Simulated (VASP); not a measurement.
The system is NbRh.

```
Rh Nb
1.0
     4.51000    0.00000    0.00000
     0.00000    2.81300    0.00000
     0.00000    0.00000    4.80800
Rh Nb
2 2
Direct
  0.75000 0.50000 0.32800
  0.25000 0.50000 0.67200
  0.75000 0.00000 0.81800
  0.25000 0.00000 0.18200
```

```yaml
Program: VASP 6.6.1
Task: relaxation of cell and atoms
Functional: PBE
Potentials_or_basis: VASP PAW PBE potentials, release 54 (Rh, Nb_pv)
Cutoff: 600 eV
k_mesh: 5 × 7 × 5
Occupations: fermi-dirac, width 0.05 eV
Spin: no spin polarisation
```

At the start: pressure 12.3 GPa; volume 15.25 Å³/atom.

**Question.** How do energy, volume and symmetry change on relaxing?

**Answer.** Over 11 steps the energy falls by 50.8 meV/atom and the volume is 16.07 Å³/atom (+5.4 %); space group Pmma (No. 51, to 0.05 Å).

Step by step:
```
step  energy change (eV)  largest force (eV/Å)  pressure (GPa)  volume (Å³)
   1              0.0000                0.6859           12.26        61.00
   2              0.3474                0.4363          -19.32        71.88
   3             -0.1416                0.4892           -1.51        64.55
   4             -0.1418                0.4949           -1.05        64.42
   5             -0.1770                0.2902           -0.15        64.21
   6             -0.1835                0.1987            0.51        64.08
   7             -0.1980                0.1231           -0.65        64.45
   8             -0.2006                0.0750           -1.34        64.68
   9             -0.1952                0.0610            2.72        63.57
  10             -0.2028                0.0302            0.05        64.29
  11             -0.2031                0.0096            0.05        64.29
```

Final structure:
```yaml
crystal:
  lattice:
    - [4.59708, 0.00000, 0.00000]
    - [0.00000, 2.84448, 0.00000]
    - [0.00000, 0.00000, 4.91679]
  atoms:
    - { symbol: Rh, position: [0.75000, 0.50000, 0.31232] }
    - { symbol: Rh, position: [0.25000, 0.50000, 0.68768] }
    - { symbol: Nb, position: [0.75000, 0.00000, 0.80275] }
    - { symbol: Nb, position: [0.25000, 0.00000, 0.19725] }
```

The PBE cell relaxation behind this (4 atoms in its input) took 7.1 min of wall time on one MPI rank of AMD EPYC 9R45 (Zen 5). The command was `mpirun -np 1 vasp_std > vasp.out`. The host was shared with other jobs.
